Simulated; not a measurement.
# Varying the input for Mn

The reference input for the program (plane-wave DFT with PAW):

```yaml
crystal:
  lattice:
    - [-1.39327374, 1.39327374, 1.39327374]
    - [1.39327374, -1.39327374, 1.39327374]
    - [1.39327374, 1.39327374, -1.39327374]
  atoms:
    - { symbol: Mn, position: [0.0, 0.0, 0.0], spin: 4.0 }
basis:
  ecutwfc: 420
kpoints:
  mp_grid: { grid: [8, 8, 8] }
hamiltonian:
  xc: pbe
scf:
  occupations: { method: gaussian, width: 0.1 }
  lower_state_search: "off"
output:
  forces: true
  stress: true
  eigenvalues: true
  populations: true
magnetization:
  spin_polarized: true
```

Command:

```bash
dft run input.yaml --threads 1 --pin off --max-ram 1331MiB --backend cpu --events-out ev --progress --plain --runs-dir out
```

The run converges in 10 SCF iterations on 29 irreducible k-points: pressure 1.03 GPa, no gap, cell moment 0.69 μB.

The inputs are trials, many of them unsound on purpose. Their numbers show the effect of the settings and aren't properties of the material. Each trial's input is given as a difference from the reference's; energies are extrapolated to zero smearing where there is one, and pressure is positive in compression.

Question: Trial 1:

```diff
 crystal:
   atoms:
-    - { symbol: Mn, position: [0.0, 0.0, 0.0], spin: 4.0 }
+    - { symbol: Mn, position: [0.0, 0.0, 0.0], spin: 0.76 }
 hamiltonian:
+  hubbard: { sites: [{ species: Mn, l: d, u_eff: 3.5 }] }
```

What does the program give?

Answer: The run converges in 41 SCF iterations on 29 irreducible k-points: pressure 89.60 GPa, no gap, cell moment 3.62 μB. It warns that the count of filled bands differs between k-points. Under a U the state reached may not be the lowest.

Question: Trial 2:

```diff
 crystal:
   atoms:
-    - { symbol: Mn, position: [0.0, 0.0, 0.0], spin: 4.0 }
+    - { symbol: Mn, position: [0.0, 0.0, 0.0], spin: 0.76 }
-basis:
-  ecutwfc: 420
+basis: {}
 kpoints:
-  mp_grid: { grid: [8, 8, 8] }
+  mp_grid: { grid: [2, 2, 2], shift: [0.5, 0.5, 0.5] }
 hamiltonian:
-  xc: pbe
+  xc: pbesol
 scf:
-  occupations: { method: gaussian, width: 0.1 }
+  occupations: { method: fermi_dirac, width: "1000 K" }
+  max_iter: 100
+relax:
+  adjacent_minimum: "off"
+  f_tol: 0.008
+  max_steps: 5
```

How does this run end?

Answer: The relaxation ends after 1 step and 12 SCF iterations, 0.00 meV per atom in free energy under its start, at 10.82 Å³/atom: pressure 14.69 GPa, no gap, cell moment 0.51 μB. It warns that the SCF threshold is loose for the stress.

Question: Trial 3:

```diff
 crystal:
   atoms:
-    - { symbol: Mn, position: [0.0, 0.0, 0.0], spin: 4.0 }
+    - { symbol: Mn, position: [0.0, 0.0, 0.0], spin: 0.76 }
 kpoints:
-  mp_grid: { grid: [8, 8, 8] }
+  mp_grid: { grid: [4, 9, 2] }
+  band_path: { path: [[0, 0, 0], [0.5, 0, 0], [0.5, 0.5, 0.5]], npoints: 8 }
 hamiltonian:
+  dispersion: d3bj
 scf:
+  max_iter: 100
+spin: 2
```

How does this run end?

Answer: The program refuses the input:

```text
Error: YAML parse error: error: line 27 column 1: unknown field `spin`, expected one of crystal, accuracy, basis, kpoints, hamiltonian, magnetization, projection, total_charge, correlation, batch, efield, external_charges, scf, relax, neb, saddle, md, ramp, phonons, dielectric, real_time, elastic, magnetic_configurations, gw, evaluate, workflow, output, checkpoint, execution
```

Next try, without the unknown key:

```diff
-spin: 2
```

The run converges in 13 SCF iterations on 38 irreducible k-points: pressure 0.08 GPa, no gap, cell moment 1.28 μB. It warns that the mesh lowers the symmetry.

Question: Trial 4:

```diff
 crystal:
   atoms:
-    - { symbol: Mn, position: [0.0, 0.0, 0.0], spin: 4.0 }
+    - { symbol: Mn, position: [0.0, 0.0, 0.0], spin: -5.0 }
 scf:
+  max_iter: 40
```

How does this run end?

Answer: The run converges in 12 SCF iterations on 29 irreducible k-points: the reference's energy to 0.01 meV per atom, pressure 1.03 GPa, no gap, cell moment -0.69 μB.

Question: Trial 5:

```diff
 crystal:
   atoms:
-    - { symbol: Mn, position: [0.0, 0.0, 0.0], spin: 4.0 }
+    - { symbol: Mn, position: [0.0, 0.0, 0.0], spin: 0.76 }
 scf:
-  occupations: { method: gaussian, width: 0.1 }
+  occupations: { method: cold, width: 0.13 }
```

How does this run end?

Answer: The run converges in 14 SCF iterations on 29 irreducible k-points: energy 0.24 meV per atom below the reference, pressure 0.75 GPa, no gap, cell moment 0.67 μB. It warns that the state wasn't tested for a lower one.

Question: Trial 6:

```diff
 crystal:
   lattice:
-    - [-1.39327374, 1.39327374, 1.39327374]
-    - [1.39327374, -1.39327374, 1.39327374]
-    - [1.39327374, 1.39327374, -1.39327374]
+    - [-1.4597183421, 1.4597183421, 1.4597183421]
+    - [1.4597183421, -1.4597183421, 1.4597183421]
+    - [1.4597183421, 1.4597183421, -1.4597183421]
   atoms:
-    - { symbol: Mn, position: [0.0, 0.0, 0.0], spin: 4.0 }
+    - { symbol: Mn, position: [0.0, 0.0, 0.0], spin: 0.76 }
 basis:
-  ecutwfc: 420
+  ecutwfc: 220
+  ecutrho_ratio: 1
 scf:
+  mixing: { mixing_beta: 0.3 }
+  max_iter: 93
```

What happens?

Answer: The program refuses the input:

```text
Error: YAML parse error: error: line 18 column 13: unknown field `mixing_beta`, expected one of algorithm, preconditioner, beta, beta_mag, beta_mag_transverse, tau, ndim, q_tf, eps_inf, rho_ref, vacuum_switching, restart, globalisation, spin_hold, negative_modes
```

Next try, without the unknown key:

```diff
 scf:
-  mixing: { mixing_beta: 0.3 }
```

The run converges in 22 SCF iterations on 29 irreducible k-points: energy 1.50 eV per atom above the reference, pressure 145 GPa (unreliable at so low a cutoff), no gap, cell moment 1.10 μB. It warns that the cutoff lies under the recommended one, 420 eV for these potentials.

Wall time of the runs, where recorded: PBEsol relaxation, 2.5 s; PBE single point (4 runs), 3.6 to 4.7 s each; PBE+D3(BJ) single point, 5.7 s; PBE+U single point, 17 s. They ran on one thread (processor not recorded). This isn't a like-for-like benchmark. The program was a development build.
